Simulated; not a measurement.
Structure: PNO (I2_12_12_1) from a database of computed structures, at its r2SCAN minimum. Space group I2_12_12_1 (No. 24), orthorhombic; a = 4.446 Å, b = 4.772 Å, c = 7.024 Å in the conventional setting, 12.42 Å³ an atom. P is surrounded by 2 N at 1.56 Å and 2 O at 1.60 Å; N is surrounded by 2 P at 1.56 Å; O is surrounded by 2 P at 1.60 Å.

4 runs of the program on this cell differ in the functional (and in the settings that go with it). Levels are in eV from each run's valence top; v1 is the last filled band, c1 the first empty one.

Run A, mean stress +6.2 GPa (compression positive):
```
point     v2     v1    c1    c2
    Γ  -1.17  -0.45  5.25  5.43
    X  -1.95   0.00  6.63  7.12
   F₂  -1.67  -0.24  6.65  6.98
   Y₀  -2.00  -0.29  5.82  7.20
    R  -1.47  -0.50  6.59  7.03
    W  -0.84  -0.84  6.19  6.19
```

Run B, mean stress -2.4 GPa (compression positive):
```
point     v2     v1    c1     c2
    Γ  -1.33  -0.53  8.10   8.42
    X  -2.18   0.00  9.61  10.05
   F₂  -1.88  -0.26  9.69  10.02
   Y₀  -2.25  -0.32  8.74  10.35
    R  -1.68  -0.53  9.74  10.16
    W  -0.94  -0.94  9.26   9.26
```

Run C, mean stress -4.3 GPa (compression positive):
```
point     v2     v1    c1     c2
    Γ  -1.34  -0.53  7.84   8.15
    X  -2.20   0.00  9.37   9.77
   F₂  -1.89  -0.26  9.45   9.83
   Y₀  -2.26  -0.32  8.50  10.16
    R  -1.69  -0.53  9.52   9.97
    W  -0.95  -0.95  9.06   9.06
```

Run D, mean stress -0.7 GPa (compression positive):
```
point     v2     v1    c1    c2
    Γ  -1.30  -0.51  7.51  7.80
    X  -2.14   0.00  8.99  9.44
   F₂  -1.84  -0.25  9.06  9.39
   Y₀  -2.20  -0.31  8.14  9.70
    R  -1.64  -0.53  9.09  9.51
    W  -0.92  -0.92  8.63  8.63
```

Problem. Match the runs to PBE, DDH-PBE0, PBE0, r2SCAN0.

Solution. A is PBE, B is DDH-PBE0, C is r2SCAN0, D is PBE0. In order of the gap: PBE 5.25, PBE0 7.51, r2SCAN0 7.84, DDH-PBE0 8.10 eV.

Spin-unpolarised throughout; all numbers are computed.

The program warns that its thresholds are loose for a hybrid's stress.

The meshes of the hybrids are coarse, so their gaps aren't converged to the digits shown.

Run times: 7 timed runs behind this (inputs of 6 atoms) took 6.8 to 56 s of wall time each (median 35 s), on 4 threads of Arm Neoverse V2. Of these: PBE band structure, 6.8 s; PBE0 single point, 26 s; PBE relaxation, 32 s; r2SCAN0 single point, 43 s; r2SCAN relaxation, 56 s. Launch command: `dft run input.yaml --threads 4 --pin off --max-ram 5529MiB --backend cpu --events-out ev --progress --plain --runs-dir out`. The times give a sense of scale, and aren't a controlled comparison. The hosts were shared, and the program was a development build.
